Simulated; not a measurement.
**LaP: a single-point run**

The task is a single-point run on LaP. The structure is shown as the input types it.

Method: density functional or hybrid calculation with the settings of its input, plane waves (as first typed).

3 further runs of the same task are left out: 3 that didn't finish.

## Step 1: The system as given

Symmetry: Fm-3m, No. 225, cubic system. The conventional cell has a = 6.075 Å, b = 6.075 Å, c = 6.075 Å, α = 90.00°, β = 90.00°, γ = 90.00°. Around La (site symmetry m-3m) lie 6 P at 3.04 Å. P (site symmetry m-3m) has 6 La at 3.04 Å as nearest neighbours.

Coordinates:

```cif
data_structure
_symmetry_space_group_name_H-M 'Fm-3m'
_symmetry_Int_Tables_number 225
_cell_length_a 6.0749
_cell_length_b 6.0749
_cell_length_c 6.0749
_cell_angle_alpha 90.000
_cell_angle_beta 90.000
_cell_angle_gamma 90.000
_cell_volume 224.19
loop_
_atom_site_label
_atom_site_type_symbol
_atom_site_symmetry_multiplicity
_atom_site_Wyckoff_symbol
_atom_site_fract_x
_atom_site_fract_y
_atom_site_fract_z
_atom_site_occupancy
La1 La 4 a 0.00000 0.00000 0.00000 1
P1 P 4 b 0.50000 0.00000 0.00000 1
```

## Step 2: The calculation

Input file input.yaml:

```yaml
crystal:
  lattice:
    - [0.0, 3.0374386999, 3.0374386999]
    - [3.0374386999, 0.0, 3.0374386999]
    - [3.0374386999, 3.0374386999, 0.0]
  atoms:
    - { symbol: La, position: [0.0, 0.0, 0.0] }
    - { symbol: P, position: [0.5, 0.5, 0.5] }
kpoints:
  mp_grid: { grid: [6, 6, 6] }
hamiltonian:
  xc: pbe
scf:
  occupations: { method: fermi_dirac, width: 0.02 }
  n_extra_bands: 4
  mixing: { beta: 0.005 }
  max_iter: 52
output:
  forces: true
  stress: true
  eigenvalues: true
```

On the command line:

```
dft run input.yaml --threads 4 --pin off --max-ram 3686MiB --backend cpu --events-out ev --progress --plain --runs-dir out
```

Q: Will this input give a usable result? If not, why, and what should change?

The run converged and reported no error. Convergence says nothing about whether the input makes sense.

Look at the input: scf.mixing.beta is 0.005. What could go wrong: mixing too weak. Here it converged all the same; such a setting changes the road, not the converged state.

The test: delete scf.mixing.beta (the default then holds).

Two timed runs behind this (inputs of 2 atoms) took 2.7 s of wall time each, on 4 threads (processor not recorded). Among them: PBE single point, 2.7 s. The program was a development build.
